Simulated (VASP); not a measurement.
TiRh:

```xyz
2
Lattice="3.1152 0.0000 0.0000 0.0000 3.1152 0.0000 0.0000 0.0000 3.1152" Properties=species:S:1:pos:R:3 pbc="T T T"
Rh    0.0000    0.0000    0.0000
Ti    1.5576    1.5576    1.5576
```

The cell comes from a database or a generator and needn't be the stable form of this composition.

| Property | Result |
| --- | --- |
| Program | VASP 6.6.1 |
| Task | relaxation of cell and atoms |
| Functional | PBEsol |
| Potentials or basis | VASP PAW PBE potentials, release 64 (Rh_pv, Ti_sv) |
| Cutoff | 600 eV |
| k mesh | 8 × 8 × 8 |
| Occupations | fermi-dirac, width 0.05 eV |
| Spin | no spin polarisation |

At the start: pressure -8.1 GPa; volume 15.12 Å³/atom.

Q: How do energy, volume and symmetry change on relaxing?

A: Over 3 steps the energy falls by 16.5 meV/atom and the volume is 14.50 Å³/atom (-4.1 %); space group Pm-3m (No. 221, to 0.05 Å).

Step by step:
| step | energy change (eV) | largest force (eV/Å) | pressure (GPa) | volume (Å³) |
| --- | --- | --- | --- | --- |
| 1 | 0.0000 | 0.0000 | -8.08 | 30.23 |
| 2 | 0.0646 | 0.0000 | 17.01 | 27.02 |
| 3 | -0.0330 | 0.0000 | -0.17 | 29.00 |

Final structure:
```cif
data_structure
_symmetry_space_group_name_H-M 'P 1'
_symmetry_Int_Tables_number 1
_cell_length_a 3.0723
_cell_length_b 3.0723
_cell_length_c 3.0723
_cell_angle_alpha 90.000
_cell_angle_beta 90.000
_cell_angle_gamma 90.000
_cell_volume 29.00
loop_
_atom_site_label
_atom_site_type_symbol
_atom_site_fract_x
_atom_site_fract_y
_atom_site_fract_z
_atom_site_occupancy
Rh1 Rh 0.00000 0.00000 0.00000 1
Ti1 Ti 0.50000 0.50000 0.50000 1
```

Caveat: the PAW data sets were made with another functional, which shifts forces and pressure a little.

The PBEsol cell relaxation behind this (2 atoms in its input) needed 75 s (wall time) on one MPI rank of Intel Xeon Platinum 8259CL (Skylake/Cascade Lake). The command was `mpirun -np 1 vasp_std > vasp.out`. The host was shared with other jobs, which can slow a run.
